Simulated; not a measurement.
Runs of the program on BaZrO3. Symmetry: Pm-3m, No. 221, cubic system. The conventional cell has a = 4.191 Å, b = 4.191 Å, c = 4.191 Å, α = 90.00°, β = 90.00°, γ = 90.00°. Ba (site symmetry m-3m) is surrounded by 12 O at 2.96 Å. Around Zr (site symmetry m-3m) lie 6 O at 2.10 Å. O (site symmetry 4/mmm) has 2 Zr at 2.10 Å as nearest neighbours.

```csv
level,cutoff (eV),gap on the mesh (eV),pressure (GPa)
r2SCAN,320,3.75,(a)
PBEsol,319,3.15,-1.2
LDA,319,3.13,-5.1
PBE,320,3.24,(b)
```

Alike in all rows: task band structure; potentials or basis all-electron LAPW, scalar-relativistic; no spin polarisation; cell as given; k mesh 6 × 6 × 6; smearing fermi-dirac 0.05 eV; basis error allowed 0.002 eV/atom.

Problem. Estimate the missing entries.

Solution. (a) 1.6; (b) 4.0.

Caveats: spin-orbit coupling is left out, which moves the levels of the heavy elements.

A k mesh can miss the band edges, and the runs leave out spin-orbit coupling on Ba, Zr.

Time and hardware: 4 timed runs behind this (inputs of 5 atoms) took 47 to 55 s of wall time each, on 4 threads of AMD EPYC (Zen 3). Of these: PBEsol band structure, 47 s; r2SCAN band structure, 55 s. Each time covers all that its run computed. The hosts were shared, and the program was a development build.
